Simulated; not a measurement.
NbP

**What was measured.** “Conductance spectra of (Nb, Pb, In)/NbP -- superconductor/Weyl semimetal junctions”, 2019, arxiv:1908.07359 reports, for a bulk crystal of NbP: lattice constant a 3.33544 ± 0.00006 Å; lattice constant c 11.3782 ± 0.0003 Å.

The computed numbers are results of PBE, scalar-relativistic (no spin polarisation) in a plane-wave PAW code at 420 eV, 14×14×14 k-mesh, Gaussian smearing of 0.05 eV; PAW files: the program's generated set soft_2.

```
Nb P
1.0
    -1.67311    1.67311    5.71741
     1.67311   -1.67311    5.71741
     1.67311    1.67311   -5.71741
Nb P
2 2
Cartesian
  0.0000 0.0000 5.7175
  1.6731 0.0000 2.8588
  0.0000 0.0000 0.9447
  0.0000 1.6731 3.8034
```

The chain of runs began from a structure of the Materials Project database, expanded in volume; all values here are this work's own. Such entries can be computed or ordered models and not known phases.

The geometry was relaxed with PBE and stays fixed; the gap of the first row includes a band path, the others are on their meshes. A negative pressure means that the level wants a smaller cell.

| level | k-mesh | gap (eV) | P (GPa) | rough cost (core-min) |
| --- | --- | --- | --- | --- |
| PBE | 14×14×14 | metal | 0.0 | – |
| LDA | 14×14×14 | metal | -8.4 | 0.8 |
| r²SCAN | 14×14×14, 500 eV | metal | -0.6 | 2.3 |

Give the gap and the pressure for PBEsol (14×14×14).

Gap zero (metallic), pressure -5.4 GPa; cost about 50 core-seconds.

What do the gap and the pressure become under PBE with spin–orbit coupling (14×14×14)?

Gap zero (metallic), pressure 0.0 GPa; cost roughly 5 core-minutes.

**Why the levels differ.**

To first order a pressure P at this geometry moves the equilibrium volume by ΔV/V ≈ P/B0, with B0 = 186 GPa from PBE's equation of state: PBEsol −5.36/186.2 = −2.9 %, about 15.5 Å³/atom; LDA −8.36/186.2 = −4.5 %, about 15.3 Å³/atom (from 16.00). These are estimates, not relaxations.

The pressures rise from LDA over PBEsol to PBE. The gradient terms favour an uneven density and so weaken the binding; PBEsol's are smaller than PBE's, and LDA has none.

**Against experiment.** Against the measured lattice constant a of NbP, 3.33544 Å (“Conductance spectra of (Nb, Pb, In)/NbP -- superconductor/Weyl semimetal junctions”, 2019, arxiv:1908.07359), the calculated 3.346 Å is off by +0.3 %. 2 values of this kind are on record (3.335 to 3.33544 Å); this one was drawn at random among those near their median, those with a stated uncertainty first. Measured lattice constant c of NbP: 11.3782 Å (“Conductance spectra of (Nb, Pb, In)/NbP -- superconductor/Weyl semimetal junctions”, 2019, arxiv:1908.07359). This calculation gives 11.435 Å (+0.5 %). 2 values of this kind are on record (11.3782 to 11.379 Å); this one was drawn at random among those near their median, those with a stated uncertainty first. The calculation is for a static lattice, without zero-point motion or thermal expansion.

Pressures are a third of the stress tensor's trace; costs are rough, on shared cores (Arm Neoverse V1).

NbP comes out metallic at every level, as expected for a semimetal whose valence and conduction bands, largely of Nb 4d character, overlap slightly. Spin-orbit coupling leaves the pressure at 0.0 GPa. It is weak beside the Nb d–P p covalency and the d bandwidth that set the cell size, and it mainly rearranges states close to the Fermi level. There its role is qualitative: in this non-centrosymmetric crystal it gaps the nodal rings of the scalar-relativistic bands and leaves isolated Weyl points.

PBE overestimates both axes by similar small amounts, so the error is mostly one of volume rather than of shape. The measured cell lies between the PBE volume and the PBEsol estimate, which suggests that PBEsol overbinds here and LDA more so. The slight contraction favoured by r²SCAN goes in the right direction. A zero gap alone doesn't establish the Weyl phase; that would take the node positions and their chiralities.
